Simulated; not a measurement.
A run of the program is set up as follows.

Contents of input.yaml:

```yaml
crystal:
  lattice:
    - [3.639, 0.0, 0.0]
    - [-1.8195, 3.1514664444, 0.0]
    - [0.0, 0.0, 5.868]
  atoms:
    - { symbol: Sn, position: [0.0, 0.0, 0.0] }
    - { symbol: S, position: [0.6666666667, 0.3333333333, 0.75] }
    - { symbol: S, position: [0.3333333333, 0.6666666667, 0.25] }
hamiltonian:
  xc: rpbe
  pseudopotentials: { kind: paw }
kpoints:
  mp_grid: { grid: [8, 8, 5] }
scf:
  occupations: { method: fermi_dirac, width: 0.05 }
output:
  forces: true
  stress: true
relax:
  f_tol: 0.01
  max_steps: 40
  cell: { stress_tol: 0.05 }
```

Potentials or basis: built-in PAW.

The run is started by

```bash
$ dft run input.yaml --threads 2 --pin off --max-ram 5120MiB --backend cpu --events-out ev --progress --plain --runs-dir out
```

Task: Predict the band gap on the k mesh.

Result: 1.62 eV.

Task: Estimate the relaxed volume.

Result: 31.06 Å³/atom.

Task: Predict the relaxed cell.

Result: a = 3.740 Å, b = 3.740 Å, c = 7.694 Å, α = 90.00°, β = 90.00°, γ = 120.00°.

Task: Estimate the space group after relaxing (to 0.05 Å).

Result: P-3m1 (No. 164).

Final structure:
```
CELL_PARAMETERS angstrom
3.73975 0.00000 0.00000
-1.86987 3.23872 0.00000
0.00000 0.00000 7.69410
ATOMIC_POSITIONS crystal
Sn 0.00000 0.00000 0.00000
S 0.66667 0.33333 0.80768
S 0.33333 0.66667 0.19232
```

Caveat: the volume moved by over 15 %; odd divisions of the mesh miss points on the zone boundary, where band edges often lie, so the gap on the mesh can be too wide; the plane-wave basis is chosen anew once the cell has moved, so the energies of steps on either side of that aren't comparable; spin-orbit coupling is left out, which moves the levels of the heavy elements; this functional lacks dispersion, which binds the layers, so the pressure and a relaxed spacing across them are unreliable, and here the layers came unbound; the volume moved by +38 % from the deposited cell, more than functionals usually miss; the PAW data sets come from PBE, with cores solved anew for the run's functional, which leaves a small shift of forces and pressure. A k mesh can miss the band edges.

Run time: the RPBE cell relaxation behind this (3 atoms in its input) took 16 s of wall time on 2 threads of Intel Xeon at 2.6 GHz (Ice Lake), with a peak memory of 0.46 GiB. The host was shared with other jobs. The program was a development build.
